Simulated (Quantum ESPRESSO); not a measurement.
NaCl in Quantum ESPRESSO: the effect of target pressure

The system is NaCl.

```
CELL_PARAMETERS angstrom
3.50219 0.00000 0.00000
0.00000 3.50219 0.00000
0.00000 0.00000 3.50219
ATOMIC_POSITIONS crystal
Cl 0.50000 0.50000 0.50000
Na 0.00000 0.00000 0.00000
```

Measurements of this composition are mostly on another form, of space group No. 225.

Alike in all runs:

* Program: Quantum ESPRESSO 7.5
* Task: relaxation of cell and atoms
* Functional: PBEsol
* Potentials or basis: SSSP 1.3 efficiency PBE
* Cutoff: 857 eV
* Density cutoff: 6884 eV
* k mesh: 8 × 8 × 8
* Occupations: fermi-dirac, width 0.05 eV
* Spin: no spin polarisation

Each run relaxes the cell or the atoms first.

```tsv
target pressure	relaxed volume (Å³/atom)	gap on the mesh (eV)
0 GPa	20.53	3.96
2 GPa	19.33	4.18
5 GPa	18.05	4.45
10 GPa	16.62	4.82
20 GPa	?	?
30 GPa	13.72	4.70
```

Question: What does the run with target pressure 20 GPa give?

Answer: Relaxed volume 14.85 Å³/atom; gap on the mesh 4.92 eV.

Worked out: In Murnaghan's law V^(-B') rises as a straight line in P. The other rows fit best with B' = 4.0, V0 = 20.52 Å³/atom and B0 = 30 GPa, which gives 14.83 Å³/atom at 20 GPa, against the run's 14.85. A parabola through the other rows of the gap on the mesh, of slope -0.00566 eV per GPa there, gives 5.06 eV, against the run's 4.92.

Caveats: the potentials were made for another functional, which shifts forces and pressure; the volume moved by over 15 % at a fixed basis, so the end points are rough (some runs).

A k mesh can miss the band edges.

Timing: 6 timed runs behind this (PBEsol cell relaxation; inputs of 2 atoms) took 2.4 to 3.2 min of wall time each (median 2.8 min), on one thread of Arm Neoverse V1. Launch command: `OMP_NUM_THREADS=1 pw.x -in pw.in > pw.out`. The hosts were shared, so the times are rough.
